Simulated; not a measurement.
# Li₂Ge₂O₅, one structure, two calculations

Cell: a Materials Project structure (computed, not necessarily an observed phase), taken as it stands.

Space group Ccc2 (No. 37); a = 5.9417, b = 15.2926, c = 4.9491 Å.

| site | Wyckoff | site symmetry | x | y | z |
| --- | --- | --- | --- | --- | --- |
| Li | 8d | 1 | 0.8509 | 0.0555 | 0.3952 |
| Ge | 8d | 1 | 0.6608 | 0.1457 | 0.9011 |
| O9 | 8d | 1 | 0.1599 | 0.0661 | 0.5090 |
| O11 | 4c | ..2 | 0.7500 | 0.7500 | 0.4944 |
| O14 | 8d | 1 | 0.6138 | 0.8654 | 0.0474 |

One atom of each set is listed; the run and its k-mesh use a cell of 18 atoms with edges of 8.20, 8.20, 4.95 Å.

First run. Level of theory: DFT, PBE, plane waves and PAW, scalar-relativistic, 420 eV cutoff, Γ-centred 4×4×4 k-points, Fermi–Dirac smearing 0.02 eV.

```csv
site,V_zz (10²¹ V/m²),η
Li,0.088,0.60
Ge,-9.07,0.37
O9,10.40,0.05
O11,13.83,0.31
O14,10.68,0.84
```

Second run. The same atoms and settings, except that the cutoff is 300 eV.

Question: What does the second run give?

Answer: 

```tsv
site	V_zz	η	change of V_zz
Li	0.095	0.47	+0.01
Ge	-9.04	0.36	+0.03
O9	10.13	0.05	-0.27
O11	13.30	0.32	-0.53
O14	10.18	0.84	-0.50
```

The largest change of V_zz is on O11, from 13.83 to 13.30. In per cent, |V_zz| changes by 0 on Ge, -5 to -3 on O (all sites that start above 0.5).

With these PAW files V_zz is typically within 2 to 3 % of all-electron values, but misses above 10 % occur on Li.
For the first run: At this cell the PBE pressure is 5 GPa, so with PBE the cell would grow if it were relaxed. The entry's cell may itself be off. The largest force is 0.4 eV/Å, so the atoms aren't at the calculated equilibrium and relaxing them would move these values.
For the second run: At this cell the PBE pressure is 6 GPa, so with PBE the cell would grow if it were relaxed. The entry's cell may itself be off. The largest force is 0.6 eV/Å, so the atoms aren't at the calculated equilibrium and relaxing them would move these values.

Time and hardware: of two timed runs behind this (inputs of 18 atoms), the shorter needed 37 s of wall time and the longer 46 s, on one thread of Arm Neoverse V2. Launch command: `dft run input.yaml --threads 1 --pin off --max-ram 2560MiB --backend cpu --events-out ev --progress --plain --runs-dir out`. The hosts were shared, so the times are rough. The program was a development build.
